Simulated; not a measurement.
Input

```yaml
crystal:
  lattice:
    - [0.0, 2.5422164298, 2.5422164298]
    - [2.5422164298, 0.0, 2.5422164298]
    - [2.5422164298, 2.5422164298, 0.0]
  atoms:
    - { symbol: Th, position: [0.0, 0.0, 0.0] }
hamiltonian:
  xc: pbesol
  pseudopotentials:
    kind: paw_fr
    paw:
      Th: "pseudopotentials/Th.paw"
basis:
  ecutwfc: 420
  fft_grid_basis: typed
kpoints:
  mp_grid: { grid: [11, 11, 11], shift: [0, 0, 0] }
magnetization:
  noncollinear: true
  spin_orbit: true
scf:
  occupations: { method: fermi_dirac, width: 0.1 }
```

Terminal output

```
Warning: the record states the generating functional pbe (its physics header spells it `PBE`), which answers neither for hamiltonian.xc's functional nor for the pbesol family's — results may be inconsistent (PPs are generated against a specific XC)
Engine: dft, aarch64-unknown-linux-gnu
Pseudopotentials: kind: paw_fr
Pseudopotential: Th, paw_fr, valence charge 12, recommended cutoff 420 eV (normal) 
Functional definition: PBEsol
  exchange = pbesol_x
  correlation = pbesol_c
non-collinear run that drives no moment, with spin-orbit: no starting moment large enough to seed its density (crystal.atoms[].spin), no starting occupations that ask for one, no magnetisation constraint and no magnetic field, so the semilocal B_xc is pinned to zero
Crystal: 1 atoms, lattice volume = 32.860 Å³
Basis set: ecut = 420 eV, 645 PW (Γ)
Bands: 20, of which v1, the nominal top of the filled ones, is band 12 counted from 1 (11 counted from 0)
Symmetry: 48 space group operations + 48 with time reversal
Magnetic group: BNS 225.117 (UNI 1619), of the structure as read, at distance tolerance 3.2e-5 Å
k-points: 56 of 1331
Projection manifold: j_resolved (fully-relativistic pseudo-atomic orbitals)
Non-local potential: Th, projectors of the file, l = 0: 3, l = 1: 4, l = 2: 4, l = 3: 6
PAW form: soft (Blöchl's): semilocal exchange-correlation on the pseudo side does not see the compensation charge
PAW frozen core: Th, regenerated for the run's functional, and the local potential with it (the file was generated under x = pbe(κ = 0.804, μ = 0.2195149727645171), c = pbe(β = 0.06672455060314922))
PAW one-centre angular grid: Th, 590 points (default); XC on 64 Gauss nodes
Initial density: superposition of atomic densities (chi_scale 0.1, normalization cell)
Initial wavefunctions: pseudopotential atomic-orbital guess
Functional: x = pbesol(κ = 0.804, μ = 0.12345679012345678), c = pbesol(β = 0.046)
SCF iter   1: F=—  HF=-13127.951864 eV  |F-HF|=—  |Δ(HF+E_count)|=         —  Δρ=2.90e-2  dr2=4.34e-1  dr2_m=0.00e0 (ungated)  ethr=3.10e-3  |M|=0.00e0 ∫|m|=0.00e0 μB  |m|>n=0.0e0 m-floor=0.0e0 τ_xc=0.0e0  β_m=0.30  ⟨swp⟩=4.3  Hψ=3070  notcnv=0
SCF iter   2: F=—  HF=-13127.870153 eV  |F-HF|=—  |Δ(HF+E_count)|=   8.17e-2  Δρ=2.17e-2  dr2=2.47e-1  dr2_m=0.00e0 (ungated)  ethr=3.10e-3  |M|=0.00e0 ∫|m|=0.00e0 μB  |m|>n=0.0e0 m-floor=0.0e0 τ_xc=0.0e0  β_m=0.65  ⟨swp⟩=2.1  Hψ=984  notcnv=0
SCF iter   3: F=—  HF=-13127.759828 eV  |F-HF|=—  |Δ(HF+E_count)|=   1.10e-1  Δρ=2.80e-3  dr2=2.26e-3  dr2_m=0.00e0 (ungated)  ethr=2.06e-3  |M|=0.00e0 ∫|m|=0.00e0 μB  |m|>n=0.0e0 m-floor=0.0e0 τ_xc=0.0e0  β_m=0.81  ⟨swp⟩=3.3  Hψ=1293  notcnv=0
SCF iter   4: F=—  HF=-13127.760371 eV  |F-HF|=—  |Δ(HF+E_count)|=   5.42e-4  Δρ=6.89e-4  dr2=2.53e-4  dr2_m=0.00e0 (ungated)  ethr=1.88e-5  |M|=0.00e0 ∫|m|=0.00e0 μB  |m|>n=0.0e0 m-floor=0.0e0 τ_xc=0.0e0  β_m=0.80  ⟨swp⟩=2.0  Hψ=1136  notcnv=0
SCF iter   5: F=—  HF=-13127.760263 eV  |F-HF|=—  |Δ(HF+E_count)|=   1.08e-4  Δρ=5.05e-5  dr2=1.13e-6  dr2_m=0.00e0 (ungated)  ethr=2.11e-6  |M|=0.00e0 ∫|m|=0.00e0 μB  |m|>n=0.0e0 m-floor=0.0e0 τ_xc=0.0e0  β_m=0.87  ⟨swp⟩=2.6  Hψ=906  notcnv=0
SCF iter   6: F=—  HF=-13127.760262 eV  |F-HF|=—  |Δ(HF+E_count)|=   1.03e-7  Δρ=9.35e-6  dr2=4.61e-8  dr2_m=0.00e0 (ungated)  ethr=8.33e-10  |M|=0.00e0 ∫|m|=0.00e0 μB  |m|>n=0.0e0 m-floor=0.0e0 τ_xc=0.0e0  β_m=0.85  ⟨swp⟩=3.0  Hψ=1424  notcnv=0
SCF iter   7: F=-13127.760262 eV  HF=-13127.760262 eV  |F-HF|=1.33e-10  |Δ(HF+E_count)|=   1.69e-8  Δρ=6.43e-7  dr2=1.87e-10  dr2_m=0.00e0 (ungated)  ethr=3.84e-10  |M|=0.00e0 ∫|m|=0.00e0 μB  |m|>n=0.0e0 m-floor=0.0e0 τ_xc=0.0e0  ⟨swp⟩=1.0  Hψ=1735  notcnv=0
SCF 1 converged in 7 iterations: F = -13127.760262 eV  dr2 = 1.87e-10
SCF converged after 7 iterations
Magnetization: |M| = 0.0000 μB,  M = (+0.0000, +0.0000, +0.0000) μB
Absolute magnetization: 0.0000 μB (∫|m|)
  site 0: m = (+0.0000, +0.0000, +0.0000) μB, |m| = 0.0000 μB  (R = 1.48 Å)
Free energy (F): -13127.760262 eV
Harris-Foulkes:  -13127.760262 eV  (|F-HF|=1.33e-10)
Internal energy: -13127.716653 eV  (E = F + TS)
E sigma→0 (E₀):  -13127.738458 eV
Entropy (-TS):   -0.043610 eV (-43.610 meV/atom)
Fermi energy:    15.207206 eV
--- Per-component energies (eV) ---
  E_band       = -9.449903
  E_kinetic    = 226.824952
  E_local      = -329.773753  (includes V_loc(G=0)·N_el)
  E_nonlocal   = 156.790109
  E_hartree    = 81.066526
  E_xc         = -386.898241
  E_vxc        = -177.851503  (∫ρ·V_xc dr)
  E_paw        = -11940.956283  (= ΣΔE_a)
  E_vpaw       = -47.572984  (= ΣTr[D̂ρ^β])
  E_aug_tail   = -0.000001  (compensation charges beyond the density's cutoff)
  E_ewald      = -934.906232
  E_core_change = 0.136269  (= ΣΔE_core)
  E_smearing   = -0.043610  (= −TS)
  E_closure    = 0.000000  (closes the sum)
  Σ components = -13127.760262   (vs F -13127.760262, Δ=0.00e0)
```

Run time: the run behind this took 3 s (wall time) on 4 threads (processor not recorded). The program was a development build.
